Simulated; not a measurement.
# Sensitivity of the gradients in KRb2ScF6 to the input

Cell: a measured structure from the Crystallography Open Database (COD), taken as it stands.

Space group P2_1/c (No. 14); a = 6.3630, b = 6.3490, c = 11.0074 Å, β = 125.21°.

| site | Wyckoff | site symmetry | x | y | z |
| --- | --- | --- | --- | --- | --- |
| K | 2d | -1 | 0.5000 | 0.0000 | 0.5000 |
| Rb | 4e | 1 | 0.7550 | 0.9790 | 0.2510 |
| Sc | 2a | -1 | 0.0000 | 0.0000 | 0.0000 |
| F9 | 4e | 1 | 0.2790 | 0.0110 | 0.2210 |
| F13 | 4e | 1 | 0.7770 | 0.1890 | 0.0290 |
| F17 | 4e | 1 | 0.1530 | 0.2560 | 0.9690 |

One atom of each set is listed.

Reference run. The numbers come from a DFT calculation (PBE, plane waves and PAW, scalar-relativistic, 420 eV cutoff, Γ-centred 4×3×3 k-points, Fermi–Dirac smearing 0.02 eV).

**Question.** The input is changed as follows: `crystal.symmetry`: not typed → {detect: false}. What happens to V_zz (10²¹ V/m²) and η?

**Answer.** 

```json
{"site": "K", "V_zz reference": "0.33", "η reference": "0.18", "V_zz changed": "0.33", "η changed": "0.18"}
{"site": "Rb", "V_zz reference": "2.09", "η reference": "0.90", "V_zz changed": "2.09", "η changed": "0.90"}
{"site": "Sc", "V_zz reference": "-0.12", "η reference": "0.98", "V_zz changed": "-0.12", "η changed": "0.98"}
{"site": "F9", "V_zz reference": "1.82", "η reference": "0.15", "V_zz changed": "1.82", "η changed": "0.15"}
{"site": "F13", "V_zz reference": "1.79", "η reference": "0.28", "V_zz changed": "1.79", "η changed": "0.28"}
{"site": "F17", "V_zz reference": "1.87", "η reference": "0.29", "V_zz changed": "1.87", "η changed": "0.29"}
```

All printed values agree. Without symmetry the run does more work for the same result. SCF iterations: 6 and 6.

On the reference run: Without spin–orbit coupling (the program notes it for Rb) the gradients can shift by some per cent, and by up to a factor of two, as the program warns.

Timing: of two timed runs behind this (inputs of 20 atoms), the shorter took 47 s of wall time and the longer 1.8 min, on one thread of Arm Neoverse V2. Launch command: `dft run input.yaml --threads 1 --pin off --max-ram 3072MiB --backend cpu --events-out ev --progress --plain --runs-dir out`. The hosts were shared, and the program was a development build.
